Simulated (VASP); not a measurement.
Input of a VASP 6.6.1 run:

INCAR

```
  ALGO = Fast
  EDIFF = 1E-7
  ENCUT = 520
  GGA = PE
  ISIF = 2
  ISMEAR = 0
  LASPH = True
  LCHARG = False
  LREAL = False
  LWAVE = False
  NBANDS = 10
  NELM = 100
  PREC = Accurate
  SIGMA = 0.15
```

KPOINTS

```
k-points
0
Gamma
  22 22 22
```

File POSCAR:

```
Re
1.0
    1.0450390259      2.6125975647      2.6125975647
    2.6125975647      1.0450390259      2.6125975647
    2.6125975647      2.6125975647      1.0450390259
Re
1
Direct
    0.0000000000      0.0000000000      0.0000000000
```

Potentials or basis: VASP PAW PBE potentials, release 64 (Re).

Command:

```console
$ cat potpaw_PBE.64/Re/POTCAR > POTCAR
$ mpirun -np 1 vasp_std > vasp.out
```

Problem. What does it give for the band gap on the k mesh?

Solution. None (metal or under the smearing width).

Problem. What does it give for the pressure?

Solution. 180.0 GPa.

Stress tensor (GPa, compression positive):
```
180.00 -89.80 -89.80
-89.80 180.00 -89.80
-89.80 -89.80 180.00
```

Caveat: the pressure on the cell as given is tens of GPa. The run has no spin-orbit coupling, so splittings on Re are missing.

Time and hardware: the PBE single point behind this needed 3.8 min of wall time on one MPI rank of Intel Xeon 6975P-C (Granite Rapids). The host was shared with other jobs.
